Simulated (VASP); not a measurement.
# CeZn (Pm-3m) in VASP: further runs, part 2 of 2

VASP 6.6.1. The steps go on from the part before.

## Step 3: Single point, r2SCAN, collinear spin, ferromagnetic start

File INCAR:

```
PREC = Accurate ; ENCUT = 400
EDIFF = 1E-6 ; ISMEAR = 1
SIGMA = 0.05 ; LREAL = False
LASPH = True ; NELM = 100
ALGO = Normal ; ISIF = 2
LWAVE = False ; LCHARG = False
ISPIN = 2 ; MAGMOM = 1 0
LORBIT = 11 ; LMAXMIX = 6
METAGGA = R2SCAN ; LMIXTAU = True
NBANDS = 23 ; ADDGRID = False
```

File KPOINTS:

```
regular mesh
0
Gamma
  6 6 6
```

File POSCAR:

```
CeZn
1.0
    3.7000000000      0.0000000000      0.0000000000
    0.0000000000      3.7000000000      0.0000000000
    0.0000000000      0.0000000000      3.7000000000
Ce Zn
1 1
Direct
    0.5000000000      0.5000000000      0.5000000000
    0.0000000000      0.0000000000      0.0000000000
```

Potentials or basis: VASP PAW PBE potentials, release 64 (Ce, Zn).

Run with:

```sh
$ cat potpaw_PBE.64/Ce/POTCAR potpaw_PBE.64/Zn/POTCAR > POTCAR
$ mpirun -np 1 vasp_std > vasp.out
```

Wall time 2.7 min (1 thread of Intel Xeon Platinum 8175M at 2.50GHz (Skylake/Cascade Lake), shared host); peak memory 0.18 GiB.

These settings aren't checked as converged: the numbers below hold their error.

Results:

```
Free energy                                           : -40.0237 eV
Pressure                                              : -5.1 GPa
Band gap on the k mesh                                : none (metal or under the smearing width)
Net moment                                            : 0.04 μB per cell
Valence electrons inside the program's atomic spheres : Ce 9.61; Zn 10.78
```

Caveat: the magnetic or orbital state may not be the lowest; the PAW data sets were made with another functional, which shifts forces and pressure a little; spin-orbit coupling is left out, which moves the levels of the heavy elements; without U or exact exchange the f levels are misplaced, which can close gaps and shift moments and volumes.

## Step 4: Single point, r2SCAN, collinear spin, ferromagnetic start

Edit INCAR of step 3 so:

```diff
@@ -2,3 +2,3 @@
 EDIFF = 1E-6 ; ISMEAR = 1
-SIGMA = 0.05 ; LREAL = False
+SIGMA = 0.02 ; LREAL = False
 LASPH = True ; NELM = 100
```

KPOINTS is that of step 3.

POSCAR is that of step 3.

Run with:

```sh
$ cat potpaw_PBE.64/Ce/POTCAR potpaw_PBE.64/Zn/POTCAR > POTCAR
$ mpirun -np 1 vasp_std > vasp.out
```

Wall time 3.9 min (1 thread of Intel Xeon Platinum 8175M at 2.50GHz (Skylake/Cascade Lake), shared host); peak memory 0.18 GiB.

The run converged, but some of its settings lie outside the range that counts as converged, so its numbers aren't taken as properties of the crystal.

Results:

```
Free energy                                           : -40.0237 eV
Pressure                                              : -4.6 GPa
Band gap on the k mesh                                : none (metal or under the smearing width)
Net moment                                            : 0.04 μB per cell
Site moments                                          : Ce +0.02; Zn +0.00 μB
Valence electrons inside the program's atomic spheres : Ce 9.62; Zn 10.78
```

Caveat: the magnetic or orbital state may not be the lowest; the PAW data sets were made with another functional, which shifts forces and pressure a little; spin-orbit coupling is left out, which moves the levels of the heavy elements; without U or exact exchange the f levels are misplaced, which can close gaps and shift moments and volumes.

## Step 5: Single point, r2SCAN, collinear spin, ferromagnetic start

Edit INCAR of step 4 so:

```diff
@@ -1,4 +1,4 @@
-PREC = Accurate ; ENCUT = 400
+PREC = Normal ; ENCUT = 400
 EDIFF = 1E-6 ; ISMEAR = 1
-SIGMA = 0.02 ; LREAL = False
+SIGMA = 0.15 ; LREAL = False
 LASPH = True ; NELM = 100
```

KPOINTS is that of step 4.

POSCAR is that of step 4.

Potentials or basis: VASP PAW PBE potentials, release 64 (Ce, Zn).

Run with:

```sh
$ cat potpaw_PBE.64/Ce/POTCAR potpaw_PBE.64/Zn/POTCAR > POTCAR
$ mpirun -np 1 vasp_std > vasp.out
```

OUTCAR:

```text
PREC = Normal
   ENCUT = 400
   EDIFF = 1E-6
   ISMEAR = 1
   LREAL = False
   LASPH = True
   NELM = 100
   ISIF = 2
   ISPIN = 2
   LORBIT = 11
   METAGGA = R2SCAN

 Found     20 irreducible k-points:

 Following reciprocal coordinates:
            Coordinates               Weight
  0.000000  0.000000  0.000000      1.000000
  0.166667  0.000000  0.000000      6.000000
  0.333333  0.000000  0.000000      6.000000
  0.500000  0.000000  0.000000      3.000000
  0.166667  0.166667  0.000000     12.000000
  0.333333  0.166667  0.000000     24.000000
   k-points           NKPTS =     20   k-points in BZ     NKDIM =     20   number of bands    NBANDS=     23
   number of dos      NEDOS =    301   number of ions     NIONS =      2
   total plane-waves  NPLWV =   5832
   dimension x,y,z NGX =    18 NGY =   18 NGZ =   18
   dimension x,y,z NGXF=    36 NGYF=   36 NGZF=   36
   ions per type =               1   1
   NGX,Y,Z   is equivalent  to a cutoff of   8.09,  8.09,  8.09 a.u.
   NGXF,Y,Z  is equivalent  to a cutoff of  16.18, 16.18, 16.18 a.u.
 SYSTEM =  unknown system
[... 384 lines left out ...]

 [... further k-points ...]

------------------------ aborting loop because EDIFF is reached ----------------------------------------

  FORCE on cell =-STRESS in cart. coord.  units (eV):
  Direction    XX          YY          ZZ          XY          YZ          ZX
  --------------------------------------------------------------------------------------
  -------------------------------------------------------------------------------------
  Total       -1.5236023     -1.5236023     -1.5236023      0.0000000      0.0000000     -0.0000000
  in kB      -48.1922304    -48.1922304    -48.1922304      0.0000000      0.0000000     -0.0000000
  external PRESSURE =     -48.1922304 kB  Pullay stress =       0.0000000 kB

 VOLUME and BASIS-vectors are now :
 -----------------------------------------------------------------------------
  energy-cutoff  :      400.00
  volume of cell :       50.65
      direct lattice vectors                 reciprocal lattice vectors
     3.700000000  0.000000000  0.000000000     0.270270270  0.000000000  0.000000000
     0.000000000  3.700000000  0.000000000     0.000000000  0.270270270  0.000000000
     0.000000000  0.000000000  3.700000000     0.000000000  0.000000000  0.270270270

 POSITION                                       TOTAL-FORCE (eV/Angst)
 -----------------------------------------------------------------------------------
      1.85000      1.85000      1.85000         0.000000      0.000000      0.000000
      0.00000      0.00000      0.00000         0.000000      0.000000      0.000000
 -----------------------------------------------------------------------------------
    total drift:                                0.000000     -0.000000     -0.000000

  FREE ENERGIE OF THE ION-ELECTRON SYSTEM (eV)
  ---------------------------------------------------
  free  energy   TOTEN  =       -40.0208143861 eV

  energy  without entropy=      -40.0669100455  energy(sigma->0) =      -40.03617961

 total charge

# of ion       s       p       d       f       tot
--------------------------------------------------
    1        2.085   5.706   0.852   0.970   9.613
    2        0.688   0.389   9.705   0.000  10.781
--------------------------------------------------
tot          2.772   6.095  10.557   0.970  20.394

 magnetization (x)

# of ion       s       p       d       f       tot
--------------------------------------------------
    1       -0.000  -0.000  -0.000   0.001   0.001
    2        0.000  -0.000  -0.000   0.000  -0.000
--------------------------------------------------
tot         -0.000  -0.000  -0.000   0.001   0.001
```

Run time: 3.4 min. Hardware: 1 thread of Intel Xeon Platinum 8175M at 2.50GHz (Skylake/Cascade Lake), shared host; peak memory 0.16 GiB.

The run converged, but some of its settings lie outside the range that counts as converged, so its numbers aren't taken as properties of the crystal.

Results:

```yaml
Free_energy: -40.0208 eV
Pressure: -4.8 GPa
Band_gap_on_the_k_mesh: none (metal or under the smearing width)
Net_moment: 0.00 μB per cell
Valence_electrons_inside_the_program's_atomic_spheres: Ce 9.61; Zn 10.78
```

Caveat: the magnetic or orbital state may not be the lowest; the PAW data sets were made with another functional, which shifts forces and pressure a little; spin-orbit coupling is left out, which moves the levels of the heavy elements; without U or exact exchange the f levels are misplaced, which can close gaps and shift moments and volumes.

## Step 6: Single point, r2SCAN, collinear spin, ferromagnetic start

Edit INCAR of step 5 so:

```diff
@@ -1,4 +1,4 @@
-PREC = Normal ; ENCUT = 400
+PREC = Accurate ; ENCUT = 400
 EDIFF = 1E-6 ; ISMEAR = 1
-SIGMA = 0.15 ; LREAL = False
+SIGMA = 0.15 ; LREAL = Auto
 LASPH = True ; NELM = 100
```

KPOINTS is that of step 5.

POSCAR is that of step 5.

Potentials or basis: VASP PAW PBE potentials, release 64 (Ce, Zn).

Run with:

```sh
$ cat potpaw_PBE.64/Ce/POTCAR potpaw_PBE.64/Zn/POTCAR > POTCAR
$ mpirun -np 1 vasp_std > vasp.out
```

Run time: 5.9 min. Hardware: 1 thread of Intel Xeon Platinum 8175M at 2.50GHz (Skylake/Cascade Lake), shared host; peak memory 0.18 GiB.

These settings aren't checked as converged: the numbers below hold their error.

What came out:

```yaml
Free_energy: -40.0177 eV
Pressure: -4.9 GPa
Band_gap_on_the_k_mesh: none (metal or under the smearing width)
Net_moment: 0.00 μB per cell
Valence_electrons_inside_the_program's_atomic_spheres: Ce 9.61; Zn 10.78
```

Caveat: the magnetic or orbital state may not be the lowest; the PAW data sets were made with another functional, which shifts forces and pressure a little; spin-orbit coupling is left out, which moves the levels of the heavy elements; without U or exact exchange the f levels are misplaced, which can close gaps and shift moments and volumes.
